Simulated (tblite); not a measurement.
# Sb2Os with GFN2-xTB from a Python script

These are simulated results from tblite 0.8.0, not measurements. The cell began as a database structure and was relaxed with r2SCAN in plane waves (unnamed code). All runs are without spin polarisation.

The symmetry is Pnnm (No. 58, orthorhombic); conventional cell a = 5.967 Å, b = 6.723 Å, c = 3.242 Å, 21.68 Å³ an atom. Sb is surrounded by 3 Os at 2.65–2.67 Å and 3 Sb at 2.88–3.24 Å; Os is surrounded by 6 Sb at 2.65–2.67 Å.

tblite solves periodic systems at the zone centre alone, so the script builds a cluster of 2×2×3 conventional cells (72 atoms), which folds in a coarse mesh of k points.

run.py reads:

```python
import json
from ase import Atoms
from ase.build import make_supercell
from ase.units import Bohr, GPa, Hartree
from tblite.interface import Calculator

atoms = Atoms(['Sb', 'Sb', 'Sb', 'Sb', 'Os', 'Os'],
              cell=[[5.96715, 0.0, 0.0], [0.0, 6.72284469, 0.0], [0.0, 0.0, 3.24232645]],
              scaled_positions=[[0.318089854, 0.858881042, 0.5], [0.681910146, 0.141118958, 0.5], [0.181910146, 0.358881042, 0.0], [0.818089854, 0.641118958, 0.0], [0.5, 0.5, 0.5], [0.0, 0.0, 0.0]],
              pbc=True)
cluster = make_supercell(atoms, [[2, 0, 0], [0, 2, 0], [0, 0, 3]])
calc = Calculator('GFN2-xTB', cluster.numbers, cluster.positions / Bohr, lattice=cluster.cell[:] / Bohr, periodic=cluster.pbc)
calc.set('temperature', 0.02 / Hartree)
calc.set('max-iter', 150)
res = calc.singlepoint()
levels = res.get('orbital-energies') * Hartree
nv = round(res.get('orbital-occupations').sum() / 2)
cells = len(cluster) // len(atoms)
out = {'energy_per_cell': res.get('energy') * Hartree / cells, 'homo': levels[nv - 1], 'lumo': levels[nv],
       'stress': (-res.get('virial') * Hartree / cluster.get_volume() / GPa).tolist(), 'charges': res.get('charges')[:len(atoms)].tolist(), 'electrons': 2 * nv / cells}
json.dump(out, open('results.json', 'w'))
for key, value in out.items():
    print(key, value)
```

Command: `python run.py`. It took 24 s on 1 thread of Arm Neoverse V1 (shared host), peak memory 0.15 GiB.

What it printed:

```
------------------------------------------------------------
  cycle        total energy    energy error   density error
------------------------------------------------------------
      1     -143.5525864092  -1.4419432E+02   8.2478422E-01
      2      238.2066206978   3.8175921E+02   2.3871094E+00
      3     -172.4190064659  -4.1062563E+02   1.3295661E+00
      4     -184.8219077885  -1.2402901E+01   5.4892892E-01
      5     -182.6241259031   2.1977819E+00   5.7852901E-01
      6     -185.9397336924  -3.3156078E+00   7.0020526E-01
      7     -181.6282366881   4.3114970E+00   2.2484285E-01
      8     -178.6877813601   2.9404553E+00   4.3995671E-01
      9     -154.1576364523   2.4530145E+01   5.6657446E-01
     10     -174.4279362017  -2.0270300E+01   5.1262786E-01
     11     -179.3896427221  -4.9617065E+00   4.5131349E-01
     12     -179.6994778216  -3.0983510E-01   4.4892285E-01
     13     -178.5786728165   1.1208050E+00   4.7010936E-01
     14     -176.8095864956   1.7690863E+00   4.8027191E-01
     15     -178.2308455569  -1.4212591E+00   4.5669246E-01
     16     -179.6387863597  -1.4079408E+00   4.4231814E-01
     17     -177.9263111185   1.7124752E+00   4.6960506E-01
     18     -176.9050119648   1.0212992E+00   4.7290504E-01
     19     -176.7257576441   1.7925432E-01   4.8220187E-01
     20     -179.2522356187  -2.5264780E+00   4.4710074E-01
     21     -179.3913994168  -1.3916380E-01   4.4367722E-01
     22     -179.3083749147   8.3024502E-02   4.4525173E-01
     23     -178.9304637236   3.7791119E-01   4.4777004E-01
     24     -178.6456312503   2.8483247E-01   4.5952325E-01
     25     -179.1097561765  -4.6412493E-01   4.4943823E-01
     26     -178.9557751780   1.5398100E-01   4.5056480E-01
     27     -177.8075608392   1.1482143E+00   4.6472649E-01
     28     -178.9289599118  -1.1213991E+00   4.5115701E-01
     29     -179.2377522992  -3.0879239E-01   4.4758353E-01
     30     -179.2681840762  -3.0431777E-02   4.4823755E-01
     31     -179.4145585451  -1.4637447E-01   4.4671391E-01
     32     -179.3942129774   2.0345568E-02   4.4642114E-01
     33     -179.2923517192   1.0186126E-01   4.4741799E-01
     34     -179.0877386971   2.0461302E-01   4.5148459E-01
     35     -179.6547208114  -5.6698211E-01   4.4363819E-01
     36     -179.6742850378  -1.9564226E-02   4.4340745E-01
     37     -179.5573068511   1.1697819E-01   4.4545571E-01
     38     -179.8339547683  -2.7664792E-01   4.4272464E-01
     39     -180.0597818012  -2.2582703E-01   4.3805704E-01
     40     -180.0626202992  -2.8384979E-03   4.3803332E-01
     41     -180.2012582953  -1.3863800E-01   4.3647232E-01
     42     -179.9496682230   2.5159007E-01   4.4383314E-01
     43     -179.8033962250   1.4627200E-01   4.4779598E-01
     44     -178.5508149856   1.2525812E+00   4.5803853E-01
     45     -180.6951581231  -2.1443431E+00   4.3352016E-01
     46     -180.7020299510  -6.8718279E-03   4.3260020E-01
     47     -180.6623688114   3.9661140E-02   4.3271664E-01
     48     -180.7169991950  -5.4630384E-02   4.3215140E-01
     49     -180.7485641984  -3.1565003E-02   4.3046849E-01
     50     -180.8261555044  -7.7591306E-02   4.2921758E-01
[... 5 lines left out ...]
     56     -180.9899427432  -4.6275158E-01   4.3245485E-01
     57     -181.0866439657  -9.6701223E-02   4.3021960E-01
     58     -181.0376529216   4.8991044E-02   4.2983124E-01
     59     -180.7560730479   2.8157987E-01   4.3531530E-01
     60     -180.9745581325  -2.1848508E-01   4.3188784E-01
     61     -180.8442097482   1.3034838E-01   4.3777312E-01
     62     -180.6365086562   2.0770109E-01   4.3503577E-01
     63     -181.4890142480  -8.5250559E-01   4.2912990E-01
     64     -181.3513101424   1.3770411E-01   4.3305304E-01
     65     -180.8655276979   4.8578244E-01   4.4024024E-01
     66     -181.3952953049  -5.2976761E-01   4.3933277E-01
     67     -181.4294969169  -3.4201612E-02   4.3547841E-01
     68     -181.4063475952   2.3149322E-02   4.3570715E-01
     69     -181.4051620047   1.1855905E-03   4.3582143E-01
     70     -181.3143704192   9.0791585E-02   4.3745329E-01
     71     -181.0300886616   2.8428176E-01   4.3847147E-01
     72     -181.6538256512  -6.2373699E-01   4.3499263E-01
     73     -181.7668165038  -1.1299085E-01   4.3180408E-01
     74     -181.7134592792   5.3357225E-02   4.3293562E-01
     75     -181.7351827315  -2.1723452E-02   4.3275602E-01
     76     -181.1763546189   5.5882811E-01   4.4236072E-01
     77     -181.9181416144  -7.4178700E-01   4.3129789E-01
     78     -181.8471763843   7.0965230E-02   4.3222475E-01
     79     -181.8269332879   2.0243096E-02   4.2958473E-01
     80     -181.6115834826   2.1534981E-01   4.3159520E-01
     81     -181.7190529493  -1.0746947E-01   4.3098507E-01
     82     -181.7114246808   7.6282686E-03   4.3144209E-01
     83     -181.4442325679   2.6719211E-01   4.3795328E-01
     84     -181.6966143665  -2.5238180E-01   4.2697938E-01
     85     -182.5308490483  -8.3423468E-01   4.1965668E-01
     86     -182.7090906938  -1.7824165E-01   4.1685047E-01
     87     -182.6460588902   6.3031804E-02   4.1763839E-01
     88     -182.2768623800   3.6919651E-01   4.2372657E-01
     89     -182.4891545226  -2.1229214E-01   4.2123859E-01
     90     -183.2259224294  -7.3676791E-01   4.1079496E-01
     91     -183.3261965735  -1.0027414E-01   4.0656100E-01
     92     -183.4568490287  -1.3065246E-01   4.0159639E-01
     93     -182.9004443828   5.5640465E-01   4.0817786E-01
     94     -183.3260366744  -4.2559229E-01   4.0863059E-01
     95     -183.2612115349   6.4825139E-02   4.0796805E-01
     96     -183.3980729824  -1.3686145E-01   4.0995079E-01
     97     -184.1442031945  -7.4613021E-01   3.9887907E-01
     98     -183.9340812193   2.1012198E-01   4.0387999E-01
     99     -183.2586331381   6.7544808E-01   4.1236916E-01
    100     -183.8579450250  -5.9931189E-01   4.2685682E-01
    101     -183.7606400054   9.7305020E-02   4.1776608E-01
    102     -184.3490520817  -5.8841208E-01   4.0067598E-01
    103     -184.3500521942  -1.0001125E-03   3.9824186E-01
    104     -184.0104328092   3.3961938E-01   4.0209814E-01
    105     -184.1187932031  -1.0836039E-01   3.9948416E-01
    106     -184.6157966314  -4.9700343E-01   3.9042822E-01
    107     -184.5492606525   6.6535979E-02   4.0044969E-01
    108     -183.7970327776   7.5222787E-01   3.9138655E-01
    109     -183.3187043375   4.7832844E-01   4.0289698E-01
    110     -182.7271788156   5.9152552E-01   4.1151022E-01
    111     -182.0561928737   6.7098594E-01   4.2167635E-01
    112     -184.1764517752  -2.1202589E+00   3.9772666E-01
    113     -183.6343184627   5.4213331E-01   4.0745389E-01
    114     -184.5932947660  -9.5897630E-01   3.9952826E-01
    115     -184.8216573152  -2.2836255E-01   3.9229039E-01
    116     -184.9295054575  -1.0784814E-01   3.9106932E-01
    117     -185.8105560988  -8.8105064E-01   3.9358411E-01
    118     -179.5852547473   6.2253014E+00   4.2820956E-01
    119     -183.9307908089  -4.3455361E+00   4.1480801E-01
    120     -183.1039731694   8.2681764E-01   4.1774495E-01
    121     -182.5438115480   5.6016162E-01   4.2237770E-01
    122     -183.2570519180  -7.1324037E-01   4.2195525E-01
    123     -182.9447327586   3.1231916E-01   4.2419881E-01
    124     -183.6565319379  -7.1179918E-01   4.1868150E-01
    125     -182.4898830434   1.1666489E+00   4.1628260E-01
    126     -182.5081975530  -1.8314510E-02   4.1542642E-01
    127     -182.3116262094   1.9657134E-01   4.3216265E-01
    128     -182.3726457485  -6.1019539E-02   4.2248339E-01
    129     -182.3009082899   7.1737459E-02   4.2111677E-01
    130     -182.1786112972   1.2229699E-01   4.1415844E-01
    131     -181.8841749168   2.9443638E-01   4.1874213E-01
    132     -180.2801435488   1.6040314E+00   4.3089385E-01
    133     -183.7960711259  -3.5159276E+00   4.1379193E-01
    134     -183.3153304953   4.8074063E-01   4.1265174E-01
    135     -185.3134729315  -1.9981424E+00   3.8480040E-01
    136     -185.9952297937  -6.8175686E-01   3.9072179E-01
    137     -186.4343029108  -4.3907312E-01   3.8249112E-01
    138     -186.4341653687   1.3754205E-04   3.7235936E-01
    139     -187.6520022577  -1.2178369E+00   3.5071088E-01
    140     -187.8315429319  -1.7954067E-01   3.4600291E-01
    141     -187.8433001411  -1.1757209E-02   3.4613241E-01
    142     -187.6810678472   1.6223229E-01   3.4694059E-01
    143     -188.1499569531  -4.6888911E-01   3.4315199E-01
    144     -187.9821931580   1.6776380E-01   3.3453117E-01
    145     -187.9918913635  -9.6982055E-03   3.3350675E-01
    146     -188.0604592575  -6.8567894E-02   3.3604038E-01
    147     -187.7394915035   3.2096775E-01   3.3341365E-01
    148     -188.0597478505  -3.2025635E-01   3.1748800E-01
    149     -187.9243976345   1.3535022E-01   3.0799229E-01
    150     -188.0916709064  -1.6727327E-01   3.0878181E-01
------------------------------------------------------------

 total:                                  23.170 sec
tblite.exceptions.TBLiteRuntimeError: SCF not converged in 150 cycles
```

The self-consistent cycle didn't converge within its limit, so this run gives no property of the crystal.

xTB was fitted mostly to molecules, and a small cluster samples few k points, so gaps, pressures and kinks along a curve can be far from a solid's.

Spin-orbit coupling is left out, which matters wherever the heavy atoms make up the band edges.
